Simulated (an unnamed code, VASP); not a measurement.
PbS2: VASP beside the unnamed code

File INCAR:

```
ALGO     = Normal         # electronic algorithm
EDIFF    = 1E-6           # SCF threshold, eV
ENCUT    = 520            # plane-wave cutoff, eV
GGA      = PE             # functional
ISIF     = 2              # what is computed and relaxed
ISMEAR   = 0              # smearing method
LASPH    = T              # aspherical terms in the spheres
LCHARG   = F              # write CHGCAR
LREAL    = F              # projectors in reciprocal space
LWAVE    = F              # write WAVECAR
NBANDS   = 20             # bands
NELM     = 100            # most SCF steps
PREC     = Accurate       # precision mode
SIGMA    = 0.1            # smearing width, eV
```

The input KPOINTS:

```
k-points
0
Gamma
  6 6 6
```

POSCAR

```
PbS2
1.0
    0.0000000000      3.2468302199      3.2468302199
    3.2468302199      0.0000000000      3.2468302199
    3.2468302199      3.2468302199      0.0000000000
Pb S
1 2
Direct
    0.0000000000      0.0000000000      0.0000000000
    0.2500000000      0.2500000000      0.2500000000
    0.7500000000      0.7500000000      0.7500000000
```

Input for the unnamed code:

```yaml
crystal:
  lattice:
    - [0.0, 3.2468302199, 3.2468302199]
    - [3.2468302199, 0.0, 3.2468302199]
    - [3.2468302199, 3.2468302199, 0.0]
  atoms:
    - { symbol: Pb, position: [0.0, 0.0, 0.0] }
    - { symbol: S, position: [0.25, 0.25, 0.25] }
    - { symbol: S, position: [0.75, 0.75, 0.75] }
basis:
  ecutwfc: 420
kpoints:
  mp_grid: { grid: [6, 6, 6] }
hamiltonian:
  xc: pbe
scf:
  occupations: { method: gaussian, width: 0.1 }
output:
  forces: true
  stress: true
  eigenvalues: true
```

Alike in both runs: task single point; functional PBE; k mesh 6 × 6 × 6; occupations gaussian, width 0.1 eV; no spin polarisation.

|  | VASP | unnamed code |
| --- | --- | --- |
| version | VASP 6.6.1 | unnamed code |
| potentials or method | VASP PAW PBE potentials, release 64 (Pb_d, S) | scalar-relativistic, plane waves, PAW |
| plane-wave cutoff (eV) | 520 | 420 |
| valence electrons in the cell | 26 | 26 |

```csv
,VASP,unnamed code,unnamed code less VASP
gap on the k mesh at the Fermi level (eV),none,none,-
pressure (GPa),8.0,8.0,+0.05
```

A gap of «none» marks a metal or a gap that the smearing closes. The functional is the same, so the differences come from potentials, cutoffs and numerics.

The runs have no spin-orbit coupling, so splittings on Pb are missing.

Cost of the runs:

- unnamed code: 3.6 s of wall time on 1 thread (processor not recorded), started by `dft run input.yaml --threads 1 --pin off --max-ram 1331MiB --backend cpu --events-out ev --progress --plain --runs-dir out`.

Each run was timed once on a host shared with other jobs, which can slow it. A time includes anything else that the run computed. The unnamed code was a development build. These times show the scale of the cost.
